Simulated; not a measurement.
Here is a calculation.

input.yaml

```yaml
crystal:
  lattice:
    - [1.5136240179, 0.8738912342, 4.9555283065]
    - [-1.5136240179, 0.8738912342, 4.9555283065]
    - [0.0, -1.7477824684, 4.9555283065]
  atoms:
    - { symbol: Ti, position: [0.25076658, 0.25076658, 0.25076658] }
    - { symbol: Ti, position: [0.74923342, 0.74923342, 0.74923342] }
    - { symbol: "N", position: [0.5, 0.5, 0.5] }
    - { symbol: C, position: [0.0, 0.0, 0.0] }
hamiltonian:
  xc: pbe
  pseudopotentials: { kind: paw }
kpoints:
  mp_grid: { grid: [10, 10, 10] }
scf:
  occupations: { method: fermi_dirac, width: 0.05 }
output:
  forces: true
  stress: true
  eigenvalues: true
```

Potentials or basis: built-in PAW.

Launch:

```sh
$ dft run input.yaml --threads 2 --pin off --max-ram 5120MiB --backend cpu --events-out ev --progress --plain --runs-dir out
```

Q: Estimate the band gap on the k mesh.

A: None (metal or under the smearing width).

Q: Predict the pressure.

A: 1.0 GPa.

Q: Predict the largest force.

A: 0.034 eV/Å.

Stress tensor (GPa, compression positive):
```
0.96 0.00 0.00
0.00 0.96 0.00
0.00 0.00 1.06
```

Caveat: the pressure holds a Pulay correction of +0.4 GPa for the finite cutoff.

Cost: the PBE single point behind this (4 atoms in its input) took 2.3 s of wall time on 2 threads of Intel Xeon at 2.7 GHz, with a peak memory of 0.41 GiB. The host was shared, and the program was a development build.
